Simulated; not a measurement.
# SnO2: checking dH/dP = V

These are results of DFT r2SCAN, scalar-relativistic, plane waves, PAW, not measurements. Run with 500 eV cutoff, 6×6×6 k-mesh, Gaussian smearing of 0.02 eV, no spin polarisation.

Reference structure (relaxed):

```
CELL_PARAMETERS angstrom
-3.20056 3.36552 3.36553
3.20056 -3.36552 3.36553
3.20056 3.36552 -3.36553
ATOMIC_POSITIONS crystal
Sn 0.99997 0.24997 0.75000
Sn 0.00003 0.75003 0.25000
Sn 0.50000 0.50000 0.50000
Sn 0.50000 0.00000 0.00000
O 0.19410 0.19413 0.50003
O 0.69414 0.75004 0.94410
O 0.19410 0.69407 0.99997
O 0.30594 0.75004 0.55590
O 0.69406 0.24996 0.44410
O 0.30586 0.24996 0.05590
O 0.80590 0.30593 0.00003
O 0.80590 0.80587 0.49997
```

Cell and atoms were relaxed at each target pressure within the start's symmetry (P4_2/mnm), at zero temperature; other phases can be more stable under pressure. H = E + PV with P the target; E is the free energy at the smearing used, whose derivative the pressure is, per atom and counted from zero pressure.

```csv
P (GPa),V (Å³/atom),E − E0 (meV),H − H0 (meV)
0,12.084,0.0,0.0
3,11.916,1.6,224.7
8,11.663,10.1,592.5
15,11.349,32.5,1095.0
30,10.807,107.5,2131.1
```

Q: Thermodynamics gives dH/dP = V along a relaxed path. Integrate V over P by the trapezoid rule and compare with the computed enthalpies.

A: With 1 eV/Å³ = 160.22 GPa, each step adds the mean volume times ΔP / 160.22:
```tsv
P (GPa)	∫V dP (meV)	H − H0 (meV)	difference (meV)
3	224.7	224.7	0.0
8	592.6	592.5	0.1
15	1095.3	1095.0	0.3
30	2132.4	2131.1	1.4
```

V(P) curves upward, so the trapezoid rule runs high; integrating a smooth curve through the same points (P as a polynomial of degree 4 in ln V) puts that excess at about 1.6 meV at 30 GPa, against the 1.4 meV found.

Q: At 30 GPa, how much of the enthalpy change is stored energy and how much is the PV term?

A: E rises by 108 meV/atom and PV is 30 × 10.807 / 160.22 = 2024 meV/atom, so PV makes 95 % of ΔH. So between rival structures at high pressure a small difference in volume can outweigh the difference in energy: 1 % of this volume is worth 20.2 meV/atom at this pressure.

Q: What bulk modulus do the lowest pressures give?

A: From the pressures that the runs reached, -2.98 GPa (12.272 Å³) and 3.00 GPa (11.916 Å³), B = −ΔP/Δln V = 5.98 / 0.0294 = 203 GPa, a mean over that range.

Q: The gap is 1.605 eV at -2.98 GPa and 1.925 eV at 3.00 GPa. What pressure coefficient and volume deformation potential follow?

A: dE_g/dP = 53.5 meV/GPa, and a_V = dE_g/d ln V = −B dE_g/dP = -10.88 eV. A gap that opens under pressure, with a_V of several eV below zero, is what an s-like antibonding conduction edge gives, since compression pushes it up. If the edges move to other points of the zone within the range, this is a mean of two slopes. Gaps are generalised Kohn–Sham gaps over the whole zone.

Time and hardware: 11 of the runs behind this (inputs of 12 atoms) needed 12 s to 2.2 min of wall time each (median 24 s), on 2 threads of AMD EPYC 9R45 (Zen 5) or Arm Neoverse V2. For example: r2SCAN cell relaxation, 2.2 min. Launch command: `dft run input.yaml --threads 2 --pin off --max-ram 5120MiB --backend cpu --events-out ev --progress --plain --runs-dir out`. The hosts were shared, so the times are rough. The program was a development build.
